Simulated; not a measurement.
A 5-atom cell of PbHfO3 from a materials database, 5 atoms and 58 valence electrons in a cell of about 71 Å³, was run 10 times, each time on 4 threads of Arm Neoverse V1, on a shared host.

| run | k mesh | irreducible k | cutoff (eV) | plane waves | bands | SCF iterations | wall time | peak host memory (GiB) |
| --- | --- | --- | --- | --- | --- | --- | --- | --- |
| relaxation, PBE | 6×6×6 | 20 | 420 | 1365 | 35 | 25 | 4.1 s | 0.43 |
| relaxation, r2SCAN | 6×6×6 | 20 | 500 | 1791 | 35 | 32 | 10 s | 0.57 |
| bands, PBE | 6×6×6 | 20 | 420 | 1357 | 34 | 7 | ? | ? |
| single point, r2SCAN | 6×6×6 | 20 | 500 | 1791 | 34 | 8 | 2.9 s | 0.55 |
| single point, HSE06 | 4×4×4 | 10 | 420 | 1357 | 34 | 18 | ? | ? |
| single point, PBE+SOC | 6×6×6 | 20 | 420 | 1357 | 68 | 10 | ? | ? |
| field response, r2SCAN | 6×6×6 | 40 | 500 | 1791 | 35 | 14 | ? | ? |
| relaxation, PBEsol | 6×6×6 | 20 | 420 | 1357 | 35 | 45 | 6.5 s | 0.43 |
| Γ phonons, PBEsol | 6×6×6 | 80 | 420 | 1357 | 35 | 15 | ? | ? |
| single point, PBE0 | 4×4×4 | 10 | 420 | 1357 | 34 | 17 | 37 s | 1.3 |

Q: What time and memory did the runs marked ? need?

A:
```json
{"run": "field response, r2SCAN", "wall time": "41 s", "peak host memory (GiB)": "1.1"}
{"run": "single point, HSE06", "wall time": "37 s", "peak host memory (GiB)": "1.3"}
{"run": "single point, PBE+SOC", "wall time": "10 s", "peak host memory (GiB)": "0.77"}
{"run": "bands, PBE", "wall time": "2 s", "peak host memory (GiB)": "0.41"}
{"run": "Γ phonons, PBEsol", "wall time": "55 s", "peak host memory (GiB)": "1.1"}
```

Only the levels marked +SOC include spin-orbit coupling.
